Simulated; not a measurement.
NaTi₂P₃O₁₂: field gradients at two levels of theory

Cell: a Materials Project structure (computed, not necessarily an observed phase), taken as it stands.

```
Na Ti P O
1.0
     4.30839    2.48745    7.34051
    -4.30839    2.48745    7.34051
     0.00000   -4.97490    7.34051
Na Ti P O
2 4 6 24
Direct
  0.00000 0.00000 0.00000
  0.50000 0.50000 0.50000
  0.35541 0.35541 0.35541
  0.14459 0.14459 0.14459
  0.85541 0.85541 0.85541
  0.64459 0.64459 0.64459
  0.75000 0.03721 0.46279
  0.46279 0.75000 0.03721
  0.25000 0.96279 0.53721
  0.53721 0.25000 0.96279
  0.03721 0.46279 0.75000
  0.96279 0.53721 0.25000
  0.77995 0.56033 0.42299
  0.42299 0.77995 0.56033
  0.56033 0.42299 0.77995
  0.93967 0.72005 0.07701
  0.07701 0.93967 0.72005
  0.72005 0.07701 0.93967
  0.22005 0.43967 0.57701
  0.57701 0.22005 0.43967
  0.43967 0.57701 0.22005
  0.06033 0.27995 0.92299
  0.92299 0.06033 0.27995
  0.27995 0.92299 0.06033
  0.36764 0.21352 0.99703
  0.21352 0.99703 0.36764
  0.99703 0.36764 0.21352
  0.50297 0.28648 0.13236
  0.28648 0.13236 0.50297
  0.13236 0.50297 0.28648
  0.63236 0.78648 0.00297
  0.78648 0.00297 0.63236
  0.00297 0.63236 0.78648
  0.49703 0.71352 0.86764
  0.71352 0.86764 0.49703
  0.86764 0.49703 0.71352
```

Sites (sets of like atoms) are named by element and the number of their first atom in this list.

First run. Computed with an electronic-structure code: DFT, PBE, plane waves and PAW, scalar-relativistic, 420 eV cutoff, Γ-centred 3×3×3 k-points, Fermi–Dirac smearing 0.02 eV.

| site | atom | V_zz (10²¹ V/m²) | η |
| --- | --- | --- | --- |
| Na | 1 | -0.99 | 0.00 |
| Ti | 3 | 0.030 | 0.00 |
| P | 7 | 1.02 | 0.19 |
| O13 | 13 | 9.67 | 0.24 |
| O25 | 25 | 9.78 | 0.07 |

Second run. The same atoms and settings, except that the gradients are read without the response of the frozen cores to their surroundings (frozen_core: stored), which the first run includes.

Task: Given the first result, estimate the second.

Result: 

| site | atom | V_zz | η | change of V_zz |
| --- | --- | --- | --- | --- |
| Na | 1 | -0.99 | 0.00 | 0.00 |
| Ti | 3 | -0.020 | 0.00 | -0.05 |
| P | 7 | 0.94 | 0.19 | -0.08 |
| O13 | 13 | 9.97 | 0.24 | +0.30 |
| O25 | 25 | 10.09 | 0.07 | +0.31 |

The largest change of V_zz is on O25, from 9.78 to 10.09. In per cent, |V_zz| changes by 0 on Na, -8 on P, +3 on O (all sites that start above 0.5).

Of two timed runs behind this (inputs of 36 atoms), the shorter took 53 s of wall time and the longer 58 s, on one thread of Arm Neoverse V2. Launch command: `dft run input.yaml --threads 1 --pin off --max-ram 2560MiB --backend cpu --events-out ev --progress --plain --runs-dir out`. The hosts were shared, and the program was a development build.
